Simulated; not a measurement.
# What is wrong with this input? (CaGe₂)

The input below was meant for crystalline CaGe₂, with PBE, plane waves and PAW.

```yaml
crystal:
  lattice:
    - [1.9876862757, 1.1475912063, 5.24761059]
    - [-1.9876862757, 1.1475912063, 5.24761059]
    - [0.0, -2.2951824126, 5.24761059]
  atoms:
    - { symbol: Ca, position: [0.0, 0.0, 0.0] }
    - { symbol: Ge, position: [0.798524, 0.798524, 0.798524] }
    - { symbol: Ge, position: [0.201476, 0.201476, 0.201476] }
basis:
  ecutwfc: 420
kpoints:
  mp_grid: { grid: [12, 12, 12] }
hamiltonian:
  xc: pbe
scf:
  occupations: { method: gaussian, width: 0.1 }
output:
  forces: true
  stress: true
  eigenvalues: true
magnetization:
  spin_orbit: true
```

The program printed:

```text
Error: inconsistent input (magnetization.spin_orbit, magnetization.noncollinear): true requires noncollinear: true — spin–orbit coupling acts on 2-spinor wavefunctions; set both flags
```

Problem. What is the cause?
A. A functional's name that the program doesn't know
B. Spin-orbit coupling without non-collinear spin
C. One k-point for a metal
D. An unconverged density accepted at the iteration limit
E. A smearing that washes the moments out

Solution. B. The coupling acts on two-component spinors. The cure is the spin-orbit key removed, as no coupling was intended (to keep it, non-collinear spin must be switched on).

Mended input, as a difference:

```diff
-magnetization:
-  spin_orbit: true
```

Result of the mended run: a pressure of 1.28 GPa, a largest force of 0.186 eV/Å, no gap.